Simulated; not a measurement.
**KPt: a sublattice moved along a line**

Method: DFT PBE, scalar-relativistic, plane waves, PAW. Cutoff 420 eV, Γ-centred 18×18×10 k-points, Gaussian smearing of 0.15 eV. Spin–orbit coupling is left out, which can shift energies with elements as heavy as these. No spin polarisation. Energies are free energies at this smearing, counted from the undisturbed cell; pressure is positive in compression.

Zero of the scan (as given, not relaxed at this level; it stands at 0.3 GPa, and it needn't be the usual structure):

```
CELL_PARAMETERS angstrom
3.00085 0.00000 0.00000
-1.50042 2.59881 0.00000
0.00000 0.00000 5.34558
ATOMIC_POSITIONS crystal
K 0.33333 0.66667 0.50000
Pt 0.00000 0.00000 0.00000
```

Every Pt atom is moved by x along the Cartesian unit vector (0.000, 0.000, 1.000); the cell and all other atoms stay fixed. The cell is metallic on the mesh throughout.

```csv
x (Å),ΔE (meV/cell),force along x on the moved atoms (eV/Å),pressure (GPa)
-0.1000,?,?,0.5
-0.0500,4.9,0.19,0.3
0.0000,0.0,0.00,0.3
0.0250,1.2,-0.10,0.3
0.0750,10.9,-0.29,0.4
```

Q: Give the withheld values.

A: ΔE (meV/cell) at x (Å) = -0.1000: 19.5; force along x on the moved atoms (eV/Å) at x (Å) = -0.1000: 0.39.

Time and hardware: 5 of the runs behind this (PBE single point; inputs of 2 atoms) needed 15 to 22 s of wall time each (median 22 s), on one thread (processor not recorded). Launch command: `dft run input.yaml --threads 1 --pin off --max-ram 1228MiB --backend cpu --events-out ev --progress --plain --runs-dir out`. The program was a development build.
